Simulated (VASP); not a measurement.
CdCl2, 3 atoms in the cell. It takes space group P-4m2 (No. 115, tetragonal). The conventional cell has a = 4.077 Å, b = 4.077 Å, c = 5.347 Å, α = 90.00°, β = 90.00°, γ = 90.00°. Cd (site symmetry -4m2) is surrounded by 4 Cl at 2.49 Å. Cl (site symmetry 2mm) is surrounded by 2 Cd at 2.49 Å. The cell comes from a database or a generator and needn't be the stable form of this composition.

```yaml
Program: VASP 6.6.1
Task: single point
Functional: PBE
Potentials_or_basis: VASP PAW PBE potentials, release 64 (Cd, Cl)
Cutoff: 520 eV
k_mesh: 2 × 2 × 2
Occupations: gaussian, width 0.01 eV
Spin: no spin polarisation
Dipole_correction: no
Further_INCAR_settings: ALGO = Normal; EDIFF = 1e-06; NBANDS = 20
```

Potentials or basis: VASP PAW PBE potentials, release 64 (Cd, Cl).

Run with:

```sh
$ cat potpaw_PBE.64/Cd/POTCAR potpaw_PBE.64/Cl/POTCAR > POTCAR
$ mpirun -np 1 vasp_std > vasp.out
```

Hardware: 1 thread of Intel(R) Xeon(R) Platinum 8259CL CPU @ 2.50GHz (Skylake/Cascade Lake), with other jobs on the host.

**Question.** How long does it take, and how much memory?

**Answer.** It took 14 s on 1 thread of Intel(R) Xeon(R) Platinum 8259CL CPU @ 2.50GHz (Skylake/Cascade Lake) (shared host), peak memory 0.18 GiB. Counts: scf iterations 13, k points 6.
